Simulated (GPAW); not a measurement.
# Ge (Fmmm) in GPAW: settings compared

One crystal, Ge, is run at these levels: PBEsol, PBEsol+D3; tasks: relaxation of cell and atoms.

All numbers are computed with GPAW 26.7.0; they aren't measurements. Logs are shortened: lines on timing, memory, paths and dates and some standing lists are left out, and cuts for length are marked. The log counts tension as positive stress, the text compression.

**1. The structure**

It takes space group Fmmm (No. 69, orthorhombic). The conventional cell has a = 5.261 Å, b = 5.771 Å, c = 10.231 Å, α = 90.00°, β = 90.00°, γ = 90.00°. Ge (site symmetry m2m) has 5 Ge at 2.61 to 2.73 Å as nearest neighbours. Ge (site symmetry mm2) has 6 Ge at 2.71 to 2.96 Å as nearest neighbours.

This isn't the form of Ge at room conditions, which is diamond.

**2. Relaxation of cell and atoms, PBEsol**

Input file run.py:

```python
from ase import Atoms
from ase.filters import FrechetCellFilter
from ase.io import write
from ase.optimize import BFGS
from gpaw import GPAW, PW, setup_paths

setup_paths.insert(0, '.')

atoms = Atoms(['Ge', 'Ge', 'Ge', 'Ge'],
              cell=[[0.0, 2.88574, 5.115665],
                    [2.630497, 0.0, 5.115665],
                    [2.630497, 2.88574, 0.0]],
              scaled_positions=[[0.72649, 0.27351, 0.72649],
                                [0.27351, 0.72649, 0.27351],
                                [0.218133, 0.218133, 0.781867],
                                [0.781867, 0.781867, 0.218133]],
              pbc=True)

calc = GPAW(mode=PW(600),
            xc='PBEsol',
            kpts={'size': (5, 5, 5), 'gamma': True},
            occupations={'name': 'fermi-dirac', 'width': 0.05},
            nbands=18,
            convergence={'density': 1e-05, 'forces': 0.0001},
            maxiter=150,
            txt='gpaw.txt')
atoms.calc = calc
opt = BFGS(FrechetCellFilter(atoms), trajectory='relax.traj', logfile='-')
done = opt.run(fmax=0.02, steps=60)
calc.write('gs.gpw')
write('result.traj', atoms)
print('Converged:', done)
print('Cell:', atoms.cell.cellpar().round(4))
print('Volume:', round(atoms.get_volume(), 4))
print(atoms.get_scaled_positions().round(5))
```

Potentials or basis: PAW data sets generated in the run's folder for this functional, pw.

On the command line:

```console
gpaw-setup -f PBEsol Ge
OMP_NUM_THREADS=1 python run.py
```

gpaw.txt:

```text
__  _  _
 | _ |_)|_||  |
 |__||  | ||/\| - 26.7.0

Input parameters:
  mode=PW(ecut=600.0),
  convergence={'density': 1e-05, 'forces': 0.0001},
  kpts=MonkhorstPack(size=(5, 5, 5), gamma=True),
  maxiter=150,
  nbands=18,
  occupations=Occupations(name='fermi-dirac', width=0.05),
  xc=XC(name='PBEsol')

Diagonalizing LCAO Hamiltonian
Converting LCAO to pw mode

        Ge

         Ge

       Ge

        Ge

Atoms  # Å, Bohr magnetons
|   | symbol |        x |        y |        z |    initial magnetic moments |
|---|--------|----------|----------|----------|-----------------------------|
| 0 |     Ge | 2.630497 | 4.192923 | 5.115665 | ( 0.0000,  0.0000,  0.0000) |
| 1 |     Ge | 2.630497 | 1.578557 | 5.115665 | ( 0.0000,  0.0000,  0.0000) |
| 2 |     Ge | 2.630497 | 2.885740 | 2.231791 | ( 0.0000,  0.0000,  0.0000) |
| 3 |     Ge | 2.630497 | 2.885740 | 7.999539 | ( 0.0000,  0.0000,  0.0000) |

Unit cell  # Å
| periodic |        x |        y |        z |  lengths |    angles |
|----------|----------|----------|----------|----------|-----------|
|      yes | 0.000000 | 2.885740 | 5.115665 | 5.873459 | 72.057534 |
|      yes | 2.630497 | 0.000000 | 5.115665 | 5.752351 | 68.709205 |
|      yes | 2.630497 | 2.885740 | 0.000000 | 3.904742 | 39.233262 |

Number of symmetries: 8
Symmetry operations  # r_c * U_cc + t_c -> r_c
|   | kind |            matrix            |
|---|------|------------------------------|
| 0 |  σ   |  1, 0, 0,  1, 0,-1,  1,-1, 0 |
| 1 |  E   |  1, 0, 0,  0, 1, 0,  0, 0, 1 |
| 2 |  C2  |  0, 1,-1,  1, 0,-1,  0, 0,-1 |
| 3 |  σ   |  0, 1,-1,  0, 1, 0, -1, 1, 0 |
| 4 |  C2  |  0,-1, 1,  0,-1, 0,  1,-1, 0 |
| 5 |  σ   |  0,-1, 1, -1, 0, 1,  0, 0, 1 |
| 6 |  i   | -1, 0, 0,  0,-1, 0,  0, 0,-1 |
| 7 |  C2  | -1, 0, 0, -1, 0, 1, -1, 1, 0 |
[... 191 lines left out ...]
Atoms  # Å, Bohr magnetons
|   | symbol |        x |        y |        z |    initial magnetic moments |
|---|--------|----------|----------|----------|-----------------------------|
| 0 |     Ge | 2.626440 | 4.185154 | 5.106802 | ( 0.0000,  0.0000,  0.0000) |
| 1 |     Ge | 2.626440 | 1.576308 | 5.106802 | ( 0.0000,  0.0000,  0.0000) |
| 2 |     Ge | 2.626440 | 2.880731 | 2.226739 | ( 0.0000,  0.0000,  0.0000) |
| 3 |     Ge | 2.626440 | 2.880731 | 7.986865 | ( 0.0000,  0.0000,  0.0000) |

Unit cell  # Å
| periodic |         x |        y |         z |  lengths |    angles |
|----------|-----------|----------|-----------|----------|-----------|
|      yes | -0.000000 | 2.880731 |  5.106802 | 5.863279 | 72.052775 |
|      yes |  2.626440 | 0.000000 |  5.106802 | 5.742614 | 68.711221 |
|      yes |  2.626440 | 2.880731 | -0.000000 | 3.898307 | 39.236004 |

Number of symmetries: 8
Symmetry operations  # r_c * U_cc + t_c -> r_c
|   | kind |            matrix            |
|---|------|------------------------------|
| 0 |  σ   |  1, 0, 0,  1, 0,-1,  1,-1, 0 |
| 1 |  E   |  1, 0, 0,  0, 1, 0,  0, 0, 1 |
| 2 |  C2  |  0, 1,-1,  1, 0,-1,  0, 0,-1 |
| 3 |  σ   |  0, 1,-1,  0, 1, 0, -1, 1, 0 |
| 4 |  C2  |  0,-1, 1,  0,-1, 0,  1,-1, 0 |
| 5 |  σ   |  0,-1, 1, -1, 0, 1,  0, 0, 1 |
| 6 |  i   | -1, 0, 0,  0,-1, 0,  0, 0,-1 |
| 7 |  C2  | -1, 0, 0, -1, 0, 1, -1, 1, 0 |
[... 190 lines left out ...]
Atoms  # Å, Bohr magnetons
|   | symbol |        x |        y |        z |    initial magnetic moments |
|---|--------|----------|----------|----------|-----------------------------|
| 0 |     Ge | 2.582993 | 4.102951 | 5.012270 | ( 0.0000,  0.0000,  0.0000) |
| 1 |     Ge | 2.582993 | 1.552946 | 5.012270 | ( 0.0000,  0.0000,  0.0000) |
| 2 |     Ge | 2.582993 | 2.827949 | 2.172723 | ( 0.0000,  0.0000,  0.0000) |
| 3 |     Ge | 2.582993 | 2.827949 | 7.851817 | ( 0.0000,  0.0000,  0.0000) |

Unit cell  # Å
| periodic |        x |         y |        z |  lengths |    angles |
|----------|----------|-----------|----------|----------|-----------|
|      yes | 0.000000 |  2.827949 | 5.012270 | 5.755010 | 72.004957 |
|      yes | 2.582993 | -0.000000 | 5.012270 | 5.638679 | 68.726348 |
|      yes | 2.582993 |  2.827949 | 0.000000 | 3.830032 | 39.268695 |

Number of symmetries: 8
Symmetry operations  # r_c * U_cc + t_c -> r_c
|   | kind |            matrix            |
|---|------|------------------------------|
| 0 |  σ   |  1, 0, 0,  1, 0,-1,  1,-1, 0 |
| 1 |  E   |  1, 0, 0,  0, 1, 0,  0, 0, 1 |
| 2 |  C2  |  0, 1,-1,  1, 0,-1,  0, 0,-1 |
| 3 |  σ   |  0, 1,-1,  0, 1, 0, -1, 1, 0 |
[... 421 lines left out ...]
| periodic |        x |         y |         z |  lengths |    angles |
|----------|----------|-----------|-----------|----------|-----------|
|      yes | 0.000000 |  2.834398 |  5.020445 | 5.765300 | 72.013173 |
|      yes | 2.587036 | -0.000000 |  5.020445 | 5.647798 | 68.708128 |
|      yes | 2.587036 |  2.834398 | -0.000000 | 3.837521 | 39.278699 |

Number of symmetries: 8
Symmetry operations  # r_c * U_cc + t_c -> r_c
|   | kind |            matrix            |
|---|------|------------------------------|
| 0 |  σ   |  1, 0, 0,  1, 0,-1,  1,-1, 0 |
| 1 |  E   |  1, 0, 0,  0, 1, 0,  0, 0, 1 |
| 2 |  C2  |  0, 1,-1,  1, 0,-1,  0, 0,-1 |
| 3 |  σ   |  0, 1,-1,  0, 1, 0, -1, 1, 0 |
| 4 |  C2  |  0,-1, 1,  0,-1, 0,  1,-1, 0 |
| 5 |  σ   |  0,-1, 1, -1, 0, 1,  0, 0, 1 |
| 6 |  i   | -1, 0, 0,  0,-1, 0,  0, 0,-1 |
| 7 |  C2  | -1, 0, 0, -1, 0, 1, -1, 1, 0 |
[... 109 lines left out ...]
SCF iterations
|iter     | |      energy | eigst |  dens |force |
|---------|-|-------------|-------|-------|------|
|iter:   1| |  -18.991772 | -5.32 |       |      |
|iter:   2| |  -18.991770 | -7.79c| -3.31 |      |
|iter:   3| |  -18.991754c| -6.86 | -3.34 |      |
|iter:   4| |  -18.991755c| -8.30c| -4.10 |      |
|iter:   5| |  -18.991754c| -8.09c| -4.63 |      |
|iter:   6| |  -18.991754c| -8.60c| -4.85 |      |
|iter:   7| |  -18.991754c| -9.46c| -5.42c|      |
|iter:   8| |  -18.991754c|-10.05c| -6.50c|-4.90c|

Converged in 8 steps
Energy contributions relative to reference atoms: (reference = -228223.039753)

Energy contributions:
  Kinetic:          36.998539
  Coulomb:         -32.225092
  Zero:             -0.016220
  External:          0.000000
  Xc:              -23.739420
  Entropy:          -0.019122
  Spinorbit:         0.000000
  ----------------------------
  Free energy:     -19.001315
  Extrapolated:    -18.991754
[... 26 lines left out ...]
No gap
No difference between direct/indirect transitions

Stress tensor  # eV/Ang^3
|        x |         y |         z |
|----------|-----------|-----------|
| 0.001018 |  0.000000 |  0.000000 |
| 0.000000 | -0.002684 | -0.000000 |
| 0.000000 | -0.000000 |  0.002029 |

Forces  # eV/Ang
|        x |        y |        z |
|----------|----------|----------|
|  0.00000 | -0.02093 |  0.00000 |  # Ge   0
|  0.00000 |  0.02093 | -0.00000 |  # Ge   1
| -0.00000 |  0.00000 | -0.00447 |  # Ge   2
|  0.00000 | -0.00000 |  0.00447 |  # Ge   3
[... 11 lines left out ...]
Atoms  # Å, Bohr magnetons
|   | symbol |        x |        y |        z |    initial magnetic moments |
|---|--------|----------|----------|----------|-----------------------------|
| 0 |     Ge | 2.578021 | 4.130994 | 4.987312 | ( 0.0000,  0.0000,  0.0000) |
| 1 |     Ge | 2.578021 | 1.582386 | 4.987312 | ( 0.0000,  0.0000,  0.0000) |
| 2 |     Ge | 2.578021 | 2.856690 | 2.160193 | ( 0.0000,  0.0000,  0.0000) |
| 3 |     Ge | 2.578021 | 2.856690 | 7.814431 | ( 0.0000,  0.0000,  0.0000) |

Unit cell  # Å
| periodic |         x |         y |         z |  lengths |    angles |
|----------|-----------|-----------|-----------|----------|-----------|
|      yes | -0.000000 |  2.856690 |  4.987312 | 5.747517 | 72.082554 |
|      yes |  2.578021 | -0.000000 |  4.987312 | 5.614220 | 68.346676 |
|      yes |  2.578021 |  2.856690 | -0.000000 | 3.847969 | 39.570770 |

Number of symmetries: 8
Symmetry operations  # r_c * U_cc + t_c -> r_c
|   | kind |            matrix            |
|---|------|------------------------------|
| 0 |  σ   |  1, 0, 0,  1, 0,-1,  1,-1, 0 |
| 1 |  E   |  1, 0, 0,  0, 1, 0,  0, 0, 1 |
| 2 |  C2  |  0, 1,-1,  1, 0,-1,  0, 0,-1 |
| 3 |  σ   |  0, 1,-1,  0, 1, 0, -1, 1, 0 |
| 4 |  C2  |  0,-1, 1,  0,-1, 0,  1,-1, 0 |
| 5 |  σ   |  0,-1, 1, -1, 0, 1,  0, 0, 1 |
| 6 |  i   | -1, 0, 0,  0,-1, 0,  0, 0,-1 |
| 7 |  C2  | -1, 0, 0, -1, 0, 1, -1, 1, 0 |
[... 109 lines left out ...]
SCF iterations
|iter     | |      energy | eigst |  dens |force |
|---------|-|-------------|-------|-------|------|
|iter:   1| |  -19.009317 | -2.07 |       |      |
|iter:   2| |  -19.006729 | -4.58 | -1.70 |      |
|iter:   3| |  -18.992943 | -3.62 | -1.73 |      |
|iter:   4| |  -18.992694 | -5.18 | -2.50 |      |
|iter:   5| |  -18.992629c| -5.87 | -3.02 |      |
|iter:   6| |  -18.992623c| -6.74 | -3.27 |      |
|iter:   7| |  -18.992623c| -7.97c| -3.85 |      |
|iter:   8| |  -18.992623c| -8.73c| -4.91 |      |
|iter:   9| |  -18.992623c| -9.57c| -5.54c|      |
|iter:  10| |  -18.992623c|-10.14c| -6.24c|-4.81c|

Converged in 10 steps
Energy contributions relative to reference atoms: (reference = -228223.039753)

Energy contributions:
  Kinetic:          37.369154
  Coulomb:         -32.515400
  Zero:             -0.016252
  External:          0.000000
  Xc:              -23.820053
  Entropy:          -0.020142
  Spinorbit:         0.000000
  ----------------------------
  Free energy:     -19.002694
  Extrapolated:    -18.992623
[... 54 lines left out ...]
Atoms  # Å, Bohr magnetons
|   | symbol |        x |        y |        z |    initial magnetic moments |
|---|--------|----------|----------|----------|-----------------------------|
| 0 |     Ge | 2.579956 | 4.129876 | 4.992899 | ( 0.0000,  0.0000,  0.0000) |
| 1 |     Ge | 2.579956 | 1.579023 | 4.992899 | ( 0.0000,  0.0000,  0.0000) |
| 2 |     Ge | 2.579956 | 2.854450 | 2.162953 | ( 0.0000,  0.0000,  0.0000) |
| 3 |     Ge | 2.579956 | 2.854450 | 7.822846 | ( 0.0000,  0.0000,  0.0000) |

Unit cell  # Å
| periodic |         x |         y |        z |  lengths |    angles |
|----------|-----------|-----------|----------|----------|-----------|
|      yes | -0.000000 |  2.854450 | 4.992899 | 5.751254 | 72.072289 |
|      yes |  2.579956 | -0.000000 | 4.992899 | 5.620073 | 68.394930 |
|      yes |  2.579956 |  2.854450 | 0.000000 | 3.847604 | 39.532781 |

Number of symmetries: 8
Symmetry operations  # r_c * U_cc + t_c -> r_c
|   | kind |            matrix            |
|---|------|------------------------------|
| 0 |  σ   |  1, 0, 0,  1, 0,-1,  1,-1, 0 |
| 1 |  E   |  1, 0, 0,  0, 1, 0,  0, 0, 1 |
| 2 |  C2  |  0, 1,-1,  1, 0,-1,  0, 0,-1 |
| 3 |  σ   |  0, 1,-1,  0, 1, 0, -1, 1, 0 |
| 4 |  C2  |  0,-1, 1,  0,-1, 0,  1,-1, 0 |
| 5 |  σ   |  0,-1, 1, -1, 0, 1,  0, 0, 1 |
| 6 |  i   | -1, 0, 0,  0,-1, 0,  0, 0,-1 |
| 7 |  C2  | -1, 0, 0, -1, 0, 1, -1, 1, 0 |
[... 172 lines left out ...]
Forces  # eV/Ang
|       x |        y |        z |
|---------|----------|----------|
| 0.00000 |  0.01034 | -0.00000 |  # Ge   0
| 0.00000 | -0.01034 |  0.00000 |  # Ge   1
| 0.00000 |  0.00000 | -0.01895 |  # Ge   2
| 0.00000 | -0.00000 |  0.01895 |  # Ge   3

# Writing to gs.gpw (mode='')
```

It took 4.5 min on 1 thread of Arm Neoverse V1, shared host; peak memory 0.27 GiB.

What came out:

* Free energy: -19.0028 eV
* Relaxed volume: 18.38 Å³/atom
* Relaxed cell: a = 5.751 Å, b = 5.620 Å, c = 3.848 Å, α = 72.07°, β = 68.39°, γ = 39.53°
* Space group after relaxing (to 0.05 Å): Fmmm (No. 69)
* Energy gained by relaxing: 13.8 meV/atom
* Ionic steps: 7
* Pressure after relaxing: 0.0 GPa
* Largest force after relaxing: 0.019 eV/Å
* Band gap on the k mesh: none (metal or under the smearing width)

Forces in eV/Å, atoms in the order of the input:
```
Ge   0.000  0.010  0.000
Ge   0.000 -0.010  0.000
Ge   0.000  0.000 -0.019
Ge   0.000  0.000  0.019
```

Step by step:
```
step  energy change (eV)  largest force (eV/Å)  pressure (GPa)  volume (Å³)
   1              0.0000                0.0831           -3.86        77.67
   2             -0.0094                0.0780           -3.55        77.28
   3             -0.0534                0.0195            0.44        73.22
   4             -0.0540                0.0213           -0.03        73.64
   5             -0.0541                0.0209           -0.02        73.63
   6             -0.0550                0.0204            0.11        73.46
   7             -0.0552                0.0189            0.02        73.54
```

Final structure:
```yaml
crystal:
  lattice:
    - [0.00000, 2.85445, 4.99290]
    - [2.57996, 0.00000, 4.99290]
    - [2.57996, 2.85445, 0.00000]
  atoms:
    - { symbol: Ge, position: [0.72341, 0.27659, 0.72341] }
    - { symbol: Ge, position: [0.27659, 0.72341, 0.27659] }
    - { symbol: Ge, position: [0.21660, 0.21660, 0.78340] }
    - { symbol: Ge, position: [0.78340, 0.78340, 0.21660] }
```

Levels at points of the mesh, in eV from the Fermi level:
```tsv
k point	band 5	band 6	band 7	band 8	band 9	band 10	band 11	band 12
(0.00, 0.00, 0.00)	-2.69	-2.40	-2.02	-1.82	-1.64	2.80	3.65	4.17
```

Caveat: the real-space grid changes only in steps as the cell moves; the program warned that so skewed a cell can give wrong results.

(Part 1 of 2 ends here.)
